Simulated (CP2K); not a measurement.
A run of CP2K 2026.2:

Contents of scf3_vcrelax.inp:

```
&GLOBAL
  PROJECT scf3_vcrelax
  RUN_TYPE CELL_OPT
  PRINT_LEVEL LOW
&END GLOBAL
&FORCE_EVAL
  METHOD QS
  STRESS_TENSOR ANALYTICAL
  &DFT
    BASIS_SET_FILE_NAME BASIS_MOLOPT_UZH
    POTENTIAL_FILE_NAME POTENTIAL_UZH
    &MGRID
      CUTOFF 750
      REL_CUTOFF 60
      NGRIDS 5
    &END MGRID
    &QS
      METHOD GPW
      EPS_DEFAULT 1.0E-10
      EXTRAPOLATION USE_PREV_P
    &END QS
    &KPOINTS
      SCHEME MONKHORST-PACK 7 7 7
      GAMMA_CENTERED T
    &END KPOINTS
    &SCF
      SCF_GUESS ATOMIC
      EPS_SCF 1.0E-6
      MAX_SCF 100
      ADDED_MOS 17
      CHOLESKY OFF
      EPS_EIGVAL 1.0E-7
      &DIAGONALIZATION ON
        ALGORITHM STANDARD
      &END DIAGONALIZATION
      &MIXING ON
        METHOD BROYDEN_MIXING
        ALPHA 0.4
        BETA 1.5
        NBUFFER 8
      &END MIXING
      &SMEAR ON
        METHOD FERMI_DIRAC
        ELECTRONIC_TEMPERATURE [K] 580.226
      &END SMEAR
    &END SCF
    &XC
      &XC_FUNCTIONAL
        &GGA_X_PBE_SOL
        &END GGA_X_PBE_SOL
        &GGA_C_PBE_SOL
        &END GGA_C_PBE_SOL
      &END XC_FUNCTIONAL
      &VDW_POTENTIAL
        POTENTIAL_TYPE PAIR_POTENTIAL
        &PAIR_POTENTIAL
          TYPE DFTD3(BJ)
          REFERENCE_FUNCTIONAL PBEsol
          PARAMETER_FILE_NAME dftd3.dat
          R_CUTOFF 20
        &END PAIR_POTENTIAL
      &END VDW_POTENTIAL
    &END XC
    &PRINT
      &KPOINTS ON
      &END KPOINTS
      &MULLIKEN ON
        &EACH
          CELL_OPT 0
        &END EACH
        ADD_LAST NUMERIC
      &END MULLIKEN
      &MO ON
        ENERGIES T
        OCCUPATION_NUMBERS T
        &EACH
          QS_SCF 0
          CELL_OPT 0
        &END EACH
        ADD_LAST NUMERIC
      &END MO
    &END PRINT
  &END DFT
  &SUBSYS
    &CELL
      A 4.0124500000 0.0000000000 0.0000000000
      B 0.0000000000 4.0124500000 0.0000000000
      C 0.0000000000 0.0000000000 4.0124500000
      PERIODIC XYZ
    &END CELL
    &COORD
      Sc  0.0000000000 0.0000000000 0.0000000000
      F   0.0000000000 0.0000000000 2.0062250000
      F   0.0000000000 2.0062250000 0.0000000000
      F   2.0062250000 0.0000000000 0.0000000000
    &END COORD
    &KIND Sc
      BASIS_SET TZVP-MOLOPT-PBE-GTH-q11
      POTENTIAL GTH-PBE-q11
    &END KIND
    &KIND F
      BASIS_SET TZVP-MOLOPT-PBE-GTH-q7
      POTENTIAL GTH-PBE-q7
    &END KIND
    &PRINT
      &ATOMIC_COORDINATES ON
      &END ATOMIC_COORDINATES
      &CELL ON
      &END CELL
      &SYMMETRY ON
      &END SYMMETRY
    &END PRINT
  &END SUBSYS
  &PRINT
    &FORCES ON
    &END FORCES
    &STRESS_TENSOR ON
    &END STRESS_TENSOR
  &END PRINT
&END FORCE_EVAL
&MOTION
  &CELL_OPT
    OPTIMIZER BFGS
    MAX_ITER 40
    MAX_FORCE [eV*angstrom^-1] 0.05
    RMS_FORCE [eV*angstrom^-1] 0.05
    MAX_DR 1.0E-2
    RMS_DR 1.0E-2
    EXTERNAL_PRESSURE [bar] 0.0
    PRESSURE_TOLERANCE [bar] 200
    KEEP_SPACE_GROUP T
  &END CELL_OPT
  &PRINT
    &TRAJECTORY ON
    &END TRAJECTORY
    &CELL ON
    &END CELL
    &FORCES ON
    &END FORCES
    &STRESS ON
    &END STRESS
    &RESTART OFF
    &END RESTART
    &RESTART_HISTORY OFF
    &END RESTART_HISTORY
  &END PRINT
&END MOTION
```

Potentials or basis: POTENTIAL_UZH Sc GTH-PBE-q11, F GTH-PBE-q7; TZVP-MOLOPT-PBE-GTH basis.

Command:

```bash
$ OMP_NUM_THREADS=1 cp2k.psmp -i scf3_vcrelax.inp -o scf3_vcrelax.out
```

Hardware: 1 thread of Intel(R) Xeon(R) 6975P-C (Granite Rapids), with other jobs on the host.

How long does it take, and how much memory?

Run time: 2.6 min on 1 thread of Intel(R) Xeon(R) 6975P-C (Granite Rapids) (shared host), peak memory 0.67 GiB. Counts: scf iterations 74, k points 172, basis 86, bands 33, force evaluations 4, ion steps 4.
